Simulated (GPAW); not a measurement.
# TaS2 (P-3m1) in GPAW: further runs

The runs below take TaS2 through single point, relaxation of cell and atoms, with PBE, RPBE+D3(BJ), PBEsol, mBEEF.

All numbers are computed with GPAW 26.7.0; they aren't measurements. Logs are shortened: lines on timing, memory, paths and dates and some standing lists are left out, and cuts for length are marked. The log counts tension as positive stress, the text compression.

### 1 The crystal as given

Symmetry: P-3m1, No. 164, trigonal system. Conventional cell: a = 3.350 Å, b = 3.350 Å, c = 5.860 Å, α = 90.00°, β = 90.00°, γ = 120.00°. Ta (site symmetry -3m) has 6 S at 2.43 Å as nearest neighbours. Around S (site symmetry 3m) lie 3 Ta at 2.43 Å.

### 2 Single point, PBE

The input, run.py:

```python
from ase import Atoms
from ase.dft.bandgap import bandgap
from ase.io import write
from ase.units import GPa
from gpaw import GPAW, PW

atoms = Atoms(['Ta', 'S', 'S'],
              cell=[[3.35, 0.0, 0.0],
                    [-1.675, 2.9011851027, 0.0],
                    [0.0, 0.0, 5.86]],
              scaled_positions=[[0.0, 0.0, 0.0],
                                [0.6666666667, 0.3333333333, 0.75],
                                [0.3333333333, 0.6666666667, 0.25]],
              pbc=True)

calc = GPAW(mode=PW(500),
            xc='PBE',
            kpts={'size': (7, 7, 4), 'gamma': True},
            occupations={'name': 'fermi-dirac', 'width': 0.05},
            nbands=25,
            convergence={'density': 1e-05, 'energy': 1e-05},
            maxiter=80,
            txt='gpaw.txt')
atoms.calc = calc
energy = atoms.get_potential_energy()
forces = atoms.get_forces()
stress = atoms.get_stress()
calc.write('gs.gpw')
write('result.traj', atoms)
print(f'Energy: {energy:.6f} eV')
print('Forces (eV/A):')
print(forces.round(4))
print('Stress (GPa):', (stress / GPa).round(3))
print('Fermi level:', round(calc.get_fermi_level(), 4), 'eV')
print(f'Gap: {bandgap(calc)[0]:.4f} eV, direct: {bandgap(calc, direct=True)[0]:.4f} eV')
```

Potentials or basis: GPAW PAW data sets (gpaw-data 1.2.1), pw.

On the command line:

```sh
OMP_NUM_THREADS=1 python run.py
```

gpaw.txt:

```text
__  _  _
 | _ |_)|_||  |
 |__||  | ||/\| - 26.7.0

Input parameters:
  mode=PW(ecut=500.0),
  convergence={'density': 1e-05, 'energy': 1e-05},
  kpts=MonkhorstPack(size=(7, 7, 4), gamma=True),
  maxiter=80,
  nbands=25,
  occupations=Occupations(name='fermi-dirac', width=0.05),
  xc=XC(name='PBE')

Diagonalizing LCAO Hamiltonian
Converting LCAO to pw mode

            S

         S

       Ta

Atoms  # Å, Bohr magnetons
|   | symbol |         x |        y |        z |    initial magnetic moments |
|---|--------|-----------|----------|----------|-----------------------------|
| 0 |     Ta |  0.000000 | 0.000000 | 0.000000 | ( 0.0000,  0.0000,  0.0000) |
| 1 |      S |  1.675000 | 0.967062 | 4.395000 | ( 0.0000,  0.0000,  0.0000) |
| 2 |      S | -0.000000 | 1.934123 | 1.465000 | ( 0.0000,  0.0000,  0.0000) |

Unit cell  # Å
| periodic |         x |        y |        z |  lengths |     angles |
|----------|-----------|----------|----------|----------|------------|
|      yes |  3.350000 | 0.000000 | 0.000000 | 3.350000 |  90.000000 |
|      yes | -1.675000 | 2.901185 | 0.000000 | 3.350000 |  90.000000 |
|      yes |  0.000000 | 0.000000 | 5.860000 | 5.860000 | 120.000000 |

Number of symmetries: 12
Symmetry operations  # r_c * U_cc + t_c -> r_c
|    | kind |            matrix            |
|----|------|------------------------------|
|  0 |  σ   |  1, 1, 0,  0,-1, 0,  0, 0, 1 |
|  1 |  S6  |  1, 1, 0, -1, 0, 0,  0, 0,-1 |
|  2 |  E   |  1, 0, 0,  0, 1, 0,  0, 0, 1 |
|  3 |  C2  |  1, 0, 0, -1,-1, 0,  0, 0,-1 |
|  4 |  C2  |  0, 1, 0,  1, 0, 0,  0, 0,-1 |
|  5 |  C3  |  0, 1, 0, -1,-1, 0,  0, 0, 1 |
|  6 |  S6  |  0,-1, 0,  1, 1, 0,  0, 0,-1 |
|  7 |  σ   |  0,-1, 0, -1, 0, 0,  0, 0, 1 |
|  8 |  σ   | -1, 0, 0,  1, 1, 0,  0, 0, 1 |
|  9 |  i   | -1, 0, 0,  0,-1, 0,  0, 0,-1 |
| 10 |  C3  | -1,-1, 0,  1, 0, 0,  0, 0, 1 |
| 11 |  C2  | -1,-1, 0,  0, 1, 0,  0, 0,-1 |

BZ-sampling:
  Number of BZ points: 196
  Number of IBZ points: 28

  Monkhorst-Pack size: [7, 7, 4]
  Monkhorst-Pack shift: [0.0, 0.0, 0.125]

K-points  # in reciprocal-cell coordinates
|     |                                coordinates |     weight |
|-----|--------------------------------------------|------------|
|   0 | (  0.00000000,   0.00000000,   0.00000000) | 0.00510204 |
|   1 | (  0.00000000,   0.00000000,   0.25000000) | 0.01020408 |
|   2 | (  0.00000000,   0.00000000,   0.50000000) | 0.00510204 |
|   3 | (  0.14285714,   0.00000000,  -0.25000000) | 0.03061224 |
|   4 | (  0.14285714,   0.00000000,   0.00000000) | 0.03061224 |
|   5 | (  0.14285714,   0.00000000,   0.25000000) | 0.03061224 |
|   6 | (  0.14285714,   0.00000000,   0.50000000) | 0.03061224 |
|   7 | (  0.28571429,  -0.14285714,   0.00000000) | 0.03061224 |
|   8 | (  0.28571429,  -0.14285714,   0.25000000) | 0.06122449 |
|   9 | (  0.28571429,  -0.14285714,   0.50000000) | 0.03061224 |
| ... |                                            |            |
|  27 | (  0.42857143,   0.42857143,   0.50000000) | 0.03061224 |

Plane wave coefficients: 1463
Cutoff: 500.0 eV

Spin-components: 1 (collinear spins)
Bands:           25
Projectors:      16
Spin-degeneracy: 2
Datatype:        complex128

Parallelization:
  kpt:    1
  domain: 1
  band:   1

Density:
  Valence electrons: 25.0
  Components: 1
  Grid points: [18 18 32]
  Charge: 0.0  # |e|

Potential:
  Grid points: [18 18 32]

species:
  Ta:
    name:    Tantalum
    Z:       73.0
    valence: 13
    core:    60
    charge:  0.0  # [|e|]
    compensation charges:
      type: gauss
      rc: 0.42  # [Å]
      lmax: 2
    cutoffs:
      filter: 2.36  # [Å]
      core: 3.45  # [Å]
    projectors
    | kind |    occ | energy [eV] | rcut [Å] |
    |------|--------|-------------|----------|
    |   5s |  2.000 |     -72.790 |    1.365 |
    |   6s |  2.000 |      -5.429 |    1.365 |
    |   5p |  6.000 |     -39.427 |    1.349 |
    |   6p |  0.000 |      -1.396 |    1.349 |
    |   5d |  3.000 |      -3.603 |    1.307 |
    |    d |        |      23.609 |    1.307 |

    Using partial waves for Ta as LCAO basis

  S:
    name:    Sulfur
    Z:       16.0
    valence: 6
    core:    10
    charge:  0.0  # [|e|]
    compensation charges:
      type: gauss
      rc: 0.24  # [Å]
      lmax: 2
    cutoffs:
      filter: 1.77  # [Å]
      core: 1.66  # [Å]
    projectors
    | kind |    occ | energy [eV] | rcut [Å] |
    |------|--------|-------------|----------|
    |   3s |  2.000 |     -17.254 |    0.974 |
    |   3p |  4.000 |      -7.008 |    0.979 |
    |    s |        |       9.957 |    0.974 |
    |    p |        |      20.203 |    0.979 |
    |    d |        |       0.000 |    0.900 |

    Using partial waves for S as LCAO basis

Reference energy: -445887.681196  # eV

eigensolver:
  PPCG
  Converge bands: occupied
  niter=2

density mixing:
  MSR1-Mixer
  Pratt-step length: 0.05
  Maximum mixing coefficient: 0.75
  Old densities: 10
  SVD Regularization: 0.005
  Good broyden scale: 1.0
  Trust region scale: 1.0
  Backstep threshold: 4.0
  History deletion threshold: 6.0
  Fourier metric: weight=20.0, sigma=0.015

occupation numbers:
  Fermi-Dirac:
    width: 0.0500  # eV

poisson solver:
  ecut: 4000.0  # eV

xc functional:
  name: PBE with 2 nearest neighbor stencil

convergence criteria:
- Maximum integral of absolute [dens]ity change: 1e-05 electrons / valence electron
- Maximum [total energy] change in last 3 cyles: 1e-05 eV / valence electron
- Maximum integral of absolute [eigenst]ate change: 4e-08 eV^2 / valence electron
maximum number of iterations: 80

SCF iterations
|iter     | |      energy | eigst |  dens |
|---------|-|-------------|-------|-------|
|iter:   1| |  -21.518940 | +0.23 |       |
|iter:   2| |  -21.417611 | -1.77 | -1.11 |
|iter:   3| |  -21.021236 | -1.55 | -1.16 |
|iter:   4| |  -21.012072 | -2.65 | -1.61 |
|iter:   5| |  -21.003098 | -3.35 | -1.84 |
|iter:   6| |  -21.002817 | -3.82 | -2.11 |
|iter:   7| |  -21.002827 | -5.62 | -3.19 |
|iter:   8| |  -21.002829c| -6.79 | -3.71 |
|iter:   9| |  -21.002830c| -8.18c| -4.51 |
|iter:  10| |  -21.002830c| -8.88c| -5.32c|

Converged in 10 steps
Energy contributions relative to reference atoms: (reference = -445887.681196)

Energy contributions:
  Kinetic:          30.776603
  Coulomb:         -30.945145
  Zero:             -0.089096
  External:          0.000000
  Xc:              -20.734158
  Entropy:          -0.022067
  Spinorbit:         0.000000
  ----------------------------
  Free energy:     -21.013863
  Extrapolated:    -21.002830

dipole moment: (-6.013983, -10.416524, -21.039964)  # |e|*Ang

Fermi level: 8.080
Eigenvalues  # (at kpt = [0.000, 0.000, 0.000])
| band index |      eig [eV] | occ [0-2] |
|------------|---------------|-----------|
|          0 |       -60.532 |     2.000 |
|        ... |               |           |
|          4 |        -7.098 |     2.000 |
|          5 |        -5.032 |     2.000 |
|          6 |         1.082 |     2.000 |
|          7 |         3.803 |     2.000 |
|          8 |         3.803 |     2.000 |
|          9 |         6.698 |     2.000 |
|         10 |         7.246 |     2.000 |
|         11 |         7.246 |     2.000 |
|         12 |         8.084 |     0.958 |
|         13 |         8.084 |     0.957 |
|         14 |         8.336 |     0.012 |
|         15 |        12.138 |     0.000 |
|         16 |        12.138 |     0.000 |
|         17 |        13.237 |     0.000 |
|         18 |        13.639 |     0.000 |
|         19 |        16.964 |     0.000 |
|        ... |               |           |
|         24 |        21.935 |     0.000 |

No gap
No difference between direct/indirect transitions

Forces  # eV/Ang
|       x |        y |        z |
|---------|----------|----------|
| 0.00000 |  0.00000 |  0.00000 |  # Ta   0
| 0.00000 |  0.00000 | -1.25076 |  # S    1
| 0.00000 | -0.00000 |  1.25076 |  # S    2

Stress tensor  # eV/Ang^3
|         x |         y |         z |
|-----------|-----------|-----------|
| -0.050357 |  0.000000 |  0.000000 |
|  0.000000 | -0.050357 |  0.000000 |
|  0.000000 |  0.000000 | -0.075110 |

# Writing to gs.gpw (mode='')
```

It took 16 s on 1 thread of Arm Neoverse V2, shared host; peak memory 0.16 GiB.

What came out:

* Free energy: -21.0139 eV
* Pressure: 9.4 GPa
* Largest force: 1.251 eV/Å
* Band gap on the k mesh: none (metal or under the smearing width)

Forces in eV/Å, atoms in the order of the input:
```
Ta   0.000  0.000  0.000
S    0.000  0.000 -1.251
S    0.000  0.000  1.251
```

Levels at points of the mesh, in eV from the Fermi level:
| k point | band 9 | band 10 | band 11 | band 12 | band 13 | band 14 | band 15 | band 16 | band 17 | band 18 |
| --- | --- | --- | --- | --- | --- | --- | --- | --- | --- | --- |
| (0.00, 0.00, 0.00) | -4.28 | -1.38 | -0.83 | -0.83 | 0.00 | 0.00 | 0.26 | 4.06 | 4.06 | 5.16 |
| (0.00, 0.00, 0.50) | -4.25 | -3.60 | -0.97 | -0.97 | -0.02 | -0.02 | 1.22 | 4.47 | 4.47 | 5.41 |

Caveat: the cutoff is short for stress and forces, so pressures can be off by a GPa or more; this functional lacks dispersion, which binds the layers, so the pressure and a relaxed spacing across them are unreliable. The run has no spin-orbit coupling, so splittings on Ta are missing.

### 3 Single point, PBE

The input, run.py:

```python
from ase.dft.bandgap import bandgap
from ase.io import read, write
from ase.units import GPa
from gpaw import GPAW, PW

atoms = read('TaS2.xyz')

calc = GPAW(mode=PW(250),
            xc='PBE',
            kpts={'size': (7, 7, 4), 'gamma': True},
            occupations={'name': 'fermi-dirac', 'width': 0.05},
            nbands=25,
            convergence={'density': 1e-05, 'energy': 1e-05},
            maxiter=50,
            txt='gpaw.txt')
atoms.calc = calc
energy = atoms.get_potential_energy()
forces = atoms.get_forces()
stress = atoms.get_stress()
calc.write('gs.gpw')
write('result.traj', atoms)
print(f'Energy: {energy:.6f} eV')
print('Forces (eV/A):')
print(forces.round(4))
print('Stress (GPa):', (stress / GPa).round(3))
print('Fermi level:', round(calc.get_fermi_level(), 4), 'eV')
print(f'Gap: {bandgap(calc)[0]:.4f} eV, direct: {bandgap(calc, direct=True)[0]:.4f} eV')
```

The input, TaS2.xyz:

```xyz
3
Lattice="3.3500000000 0.0000000000 0.0000000000 -1.6750000000 2.9011851027 0.0000000000 0.0000000000 0.0000000000 5.8600000000" Properties=species:S:1:pos:R:3 pbc="T T T"
Ta     0.0000000000      0.0000000000      0.0000000000
S      1.6750000002      0.9670617008      4.3950000000
S     -0.0000000002      1.9341234019      1.4650000000
```

Potentials or basis: GPAW PAW data sets (gpaw-data 1.2.1), pw.

On the command line:

```sh
OMP_NUM_THREADS=1 python run.py
```

gpaw.txt:

```text
__  _  _
 | _ |_)|_||  |
 |__||  | ||/\| - 26.7.0

Input parameters:
  mode=PW(ecut=250.0),
  convergence={'density': 1e-05, 'energy': 1e-05},
  kpts=MonkhorstPack(size=(7, 7, 4), gamma=True),
  maxiter=50,
  nbands=25,
  occupations=Occupations(name='fermi-dirac', width=0.05),
  xc=XC(name='PBE')

Diagonalizing LCAO Hamiltonian
Converting LCAO to pw mode

            S

         S

       Ta

Atoms  # Å, Bohr magnetons
|   | symbol |         x |        y |        z |    initial magnetic moments |
|---|--------|-----------|----------|----------|-----------------------------|
| 0 |     Ta |  0.000000 | 0.000000 | 0.000000 | ( 0.0000,  0.0000,  0.0000) |
| 1 |      S |  1.675000 | 0.967062 | 4.395000 | ( 0.0000,  0.0000,  0.0000) |
| 2 |      S | -0.000000 | 1.934123 | 1.465000 | ( 0.0000,  0.0000,  0.0000) |

Unit cell  # Å
| periodic |         x |        y |        z |  lengths |     angles |
|----------|-----------|----------|----------|----------|------------|
|      yes |  3.350000 | 0.000000 | 0.000000 | 3.350000 |  90.000000 |
|      yes | -1.675000 | 2.901185 | 0.000000 | 3.350000 |  90.000000 |
|      yes |  0.000000 | 0.000000 | 5.860000 | 5.860000 | 120.000000 |

Number of symmetries: 12
Symmetry operations  # r_c * U_cc + t_c -> r_c
|    | kind |            matrix            |
|----|------|------------------------------|
|  0 |  σ   |  1, 1, 0,  0,-1, 0,  0, 0, 1 |
|  1 |  S6  |  1, 1, 0, -1, 0, 0,  0, 0,-1 |
|  2 |  E   |  1, 0, 0,  0, 1, 0,  0, 0, 1 |
|  3 |  C2  |  1, 0, 0, -1,-1, 0,  0, 0,-1 |
|  4 |  C2  |  0, 1, 0,  1, 0, 0,  0, 0,-1 |
|  5 |  C3  |  0, 1, 0, -1,-1, 0,  0, 0, 1 |
|  6 |  S6  |  0,-1, 0,  1, 1, 0,  0, 0,-1 |
|  7 |  σ   |  0,-1, 0, -1, 0, 0,  0, 0, 1 |
|  8 |  σ   | -1, 0, 0,  1, 1, 0,  0, 0, 1 |
|  9 |  i   | -1, 0, 0,  0,-1, 0,  0, 0,-1 |
| 10 |  C3  | -1,-1, 0,  1, 0, 0,  0, 0, 1 |
| 11 |  C2  | -1,-1, 0,  0, 1, 0,  0, 0,-1 |

BZ-sampling:
  Number of BZ points: 196
  Number of IBZ points: 28

  Monkhorst-Pack size: [7, 7, 4]
  Monkhorst-Pack shift: [0.0, 0.0, 0.125]

K-points  # in reciprocal-cell coordinates
|     |                                coordinates |     weight |
|-----|--------------------------------------------|------------|
|   0 | (  0.00000000,   0.00000000,   0.00000000) | 0.00510204 |
|   1 | (  0.00000000,   0.00000000,   0.25000000) | 0.01020408 |
|   2 | (  0.00000000,   0.00000000,   0.50000000) | 0.00510204 |
|   3 | (  0.14285714,   0.00000000,  -0.25000000) | 0.03061224 |
|   4 | (  0.14285714,   0.00000000,   0.00000000) | 0.03061224 |
|   5 | (  0.14285714,   0.00000000,   0.25000000) | 0.03061224 |
|   6 | (  0.14285714,   0.00000000,   0.50000000) | 0.03061224 |
[... 69 lines left out ...]
    | kind |    occ | energy [eV] | rcut [Å] |
    |------|--------|-------------|----------|
    |   3s |  2.000 |     -17.254 |    0.974 |
    |   3p |  4.000 |      -7.008 |    0.979 |
    |    s |        |       9.957 |    0.974 |
    |    p |        |      20.203 |    0.979 |
    |    d |        |       0.000 |    0.900 |

    Using partial waves for S as LCAO basis

Reference energy: -445887.681196  # eV

eigensolver:
  PPCG
  Converge bands: occupied
  niter=2

density mixing:
  MSR1-Mixer
  Pratt-step length: 0.05
  Maximum mixing coefficient: 0.75
  Old densities: 10
  SVD Regularization: 0.005
  Good broyden scale: 1.0
  Trust region scale: 1.0
  Backstep threshold: 4.0
  History deletion threshold: 6.0
  Fourier metric: weight=20.0, sigma=0.015

occupation numbers:
  Fermi-Dirac:
    width: 0.0500  # eV

poisson solver:
  ecut: 2000.0  # eV

xc functional:
  name: PBE with 2 nearest neighbor stencil

convergence criteria:
- Maximum integral of absolute [dens]ity change: 1e-05 electrons / valence electron
- Maximum [total energy] change in last 3 cyles: 1e-05 eV / valence electron
- Maximum integral of absolute [eigenst]ate change: 4e-08 eV^2 / valence electron
maximum number of iterations: 50

SCF iterations
|iter     | |      energy | eigst |  dens |
|---------|-|-------------|-------|-------|
|iter:   1| |  -21.296888 | +0.14 |       |
|iter:   2| |  -21.187033 | -1.99 | -1.11 |
|iter:   3| |  -20.778518 | -1.65 | -1.16 |
|iter:   4| |  -20.772636 | -2.78 | -1.62 |
|iter:   5| |  -20.764454 | -3.44 | -1.86 |
|iter:   6| |  -20.763497 | -4.09 | -2.11 |
|iter:   7| |  -20.763501 | -5.94 | -3.24 |
|iter:   8| |  -20.763503c| -7.10 | -3.75 |
|iter:   9| |  -20.763503c| -7.70c| -4.54 |
|iter:  10| |  -20.763503c| -8.51c| -5.38c|

Converged in 10 steps
Energy contributions relative to reference atoms: (reference = -445887.681196)

Energy contributions:
  Kinetic:          32.493800
  Coulomb:         -32.725931
  Zero:              0.194483
  External:          0.000000
  Xc:              -20.714840
  Entropy:          -0.022031
  Spinorbit:         0.000000
  ----------------------------
  Free energy:     -20.774519
  Extrapolated:    -20.763503

dipole moment: (-6.013026, -10.414866, -21.036616)  # |e|*Ang

Fermi level: 8.098
Eigenvalues  # (at kpt = [0.000, 0.000, 0.000])
| band index |      eig [eV] | occ [0-2] |
|------------|---------------|-----------|
|          0 |       -60.545 |     2.000 |
|        ... |               |           |
|          4 |        -7.095 |     2.000 |
|          5 |        -5.027 |     2.000 |
|          6 |         1.084 |     2.000 |
|          7 |         3.805 |     2.000 |
|          8 |         3.805 |     2.000 |
|          9 |         6.705 |     2.000 |
[... 8 lines left out ...]
|         18 |        13.643 |     0.000 |
|         19 |        16.989 |     0.000 |
|        ... |               |           |
|         24 |        22.030 |     0.000 |

No gap
No difference between direct/indirect transitions

Forces  # eV/Ang
|        x |       y |        z |
|----------|---------|----------|
| -0.00000 | 0.00000 |  0.00000 |  # Ta   0
|  0.00000 | 0.00000 | -1.25719 |  # S    1
| -0.00000 | 0.00000 |  1.25719 |  # S    2

Stress tensor  # eV/Ang^3
|         x |         y |         z |
|-----------|-----------|-----------|
| -0.040868 |  0.000000 |  0.000000 |
|  0.000000 | -0.040868 |  0.000000 |
|  0.000000 |  0.000000 | -0.065629 |

# Writing to gs.gpw (mode='')
```

Run time: 7.5 s. Hardware: 1 thread of Arm Neoverse V2, shared host; peak memory 0.13 GiB.

The run converged, but some of its settings lie outside the range that counts as converged, so its numbers aren't taken as properties of the crystal.

What came out:

```yaml
Free_energy: -20.7745 eV
Pressure: 7.9 GPa
Largest_force: 1.257 eV/Å
Band_gap_on_the_k_mesh: none (metal or under the smearing width)
```

Caveat: the cutoff is short for stress and forces, so pressures can be off by a GPa or more; this functional lacks dispersion, which binds the layers, so the pressure and a relaxed spacing across them are unreliable.

(Continued in part 2 of 2.)
